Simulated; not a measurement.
TiSi (Pnma), a sublattice moved along a line

The calculation used DFT r2SCAN, scalar-relativistic, plane waves, PAW. Settings: plane waves to 500 eV, k-mesh 6×12×8 (Γ-centred), Gaussian smearing 0.15 eV. No spin polarisation. Energies are free energies at this smearing, counted from the undisturbed cell; pressure is positive in compression.

Zero of the scan (relaxed at this level; it needn't be the usual structure):

```
Ti Si
1.0
     6.50165    0.00000    0.00000
     0.00000    3.63548    0.00000
     0.00000    0.00000    4.98819
Ti Si
4 4
Direct
  0.67599 0.25000 0.37139
  0.32401 0.75000 0.62861
  0.82401 0.75000 0.87139
  0.17599 0.25000 0.12861
  0.54389 0.25000 0.85535
  0.45611 0.75000 0.14465
  0.95611 0.75000 0.35535
  0.04389 0.25000 0.64465
```

Every Si atom is moved by x along the Cartesian unit vector (0.707, -0.707, 0.000); the cell and all other atoms stay fixed. The cell is metallic on the mesh throughout.

```
  x (Å)  ΔE (meV/cell) force along x on the moved atoms (eV/Å) pressure (GPa)
-0.2000          783.8                                     8.02             2.5
-0.1000          192.6                                     3.87             0.6
 0.0000            0.0                                     0.00             0.0
 0.0500           47.9                                    -1.92             0.2
 0.1500          436.5                                    -5.90             1.4
```

Cost: 5 of the runs behind this (r2SCAN single point; inputs of 8 atoms) took 45 s to 2 min of wall time each (median 1.9 min), on 2 threads of Arm Neoverse V1 or Intel Xeon Platinum 8488C (Sapphire Rapids). Launch command: `dft run input.yaml --threads 2 --pin off --max-ram 5120MiB --backend cpu --events-out ev --progress --plain --runs-dir out`. The hosts were shared, so the times are rough. The program was a development build.
